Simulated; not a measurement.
A 6-atom cell of YOF (P4/nmm) from a materials database, relaxed with r2SCAN, was run under altered settings. All numbers are computed, without spin polarisation but where a row says otherwise.

```yaml
crystal:
  lattice:
    - [3.83313, 0.00000, 0.00000]
    - [0.00000, 3.83313, 0.00000]
    - [0.00000, 0.00000, 5.45014]
  atoms:
    - { symbol: Y, position: [0.50000, 0.00000, 0.71133] }
    - { symbol: Y, position: [0.00000, 0.50000, 0.28867] }
    - { symbol: O, position: [0.00000, 0.00000, 0.50000] }
    - { symbol: O, position: [0.50000, 0.50000, 0.50000] }
    - { symbol: F, position: [0.50000, 0.50000, 0.00000] }
    - { symbol: F, position: [0.00000, 0.00000, 0.00000] }
```

The base run's other keys:
```yaml
kpoints:
  mp_grid: { grid: [4, 4, 2] }
hamiltonian:
  xc: hse06
scf:
  occupations: { method: fixed }
  n_extra_bands: 5
```

It takes 15 iterations with 1539 plane waves at 420 eV and 12 k points, and leaves a mean stress of -0.36 GPa. The gap over this mesh is 6.639 eV. It ran on 4 threads of Arm Neoverse V1, on a shared host.

Outcomes, with energy and stress as changes against the base:
```
                                 setting    outcome  ΔF (meV/atom)  Δ mean stress (GPa)  gap on the mesh (eV)  iterations  wall time
PBE hybrid, exx coeff 1.0, omega 0.1 1/Å  converged              –                 -8.8                13.125          24       18 s
PBE hybrid, exx coeff 1.5, omega 0.3 1/Å    refused              –                    –                     –           –     0.03 s
         kpoints.mp_grid.grid: [3, 3, 3]  converged           -1.0                  0.0                 6.704          15      8.8 s
```
A dash marks a value that wasn't obtained or can't be compared. Stress is positive in compression. The base took 12 s. The base's mesh is coarse for a hybrid, so its own values aren't converged.

- PBE hybrid, exx coeff 1.0, omega 0.1 1/Å. That is 100 % exact exchange, screened with ω = 0.1 1/Å, against HSE06's 25 % screened at 0.208 1/Å. The mean stress moves by -8.8 GPa and the gap on the mesh by +6.487 eV (to 13.125). Totals of different functionals aren't comparable. The program warns that on this mesh the truncation of the exchange isn't bounded, so part of the change can be an error of the mesh.
- PBE hybrid, exx coeff 1.5, omega 0.3 1/Å. The input is refused before any iteration. Error: invalid value for `hamiltonian.xc.exx.coeff`: must be finite and in (0, 1]; got 1.5
- kpoints.mp_grid.grid: [3, 3, 3]. The free energy moves by -1.0 meV an atom, the mean stress by 0.0 GPa and the gap on the mesh by +0.066 eV (to 6.704). The gap changes mostly because other points are sampled; a mesh that misses a band edge overestimates it. The mesh is too coarse.

The program warns that its thresholds are loose for a hybrid's stress.

The meshes of the hybrids are coarse, so their gaps aren't converged to the digits shown.
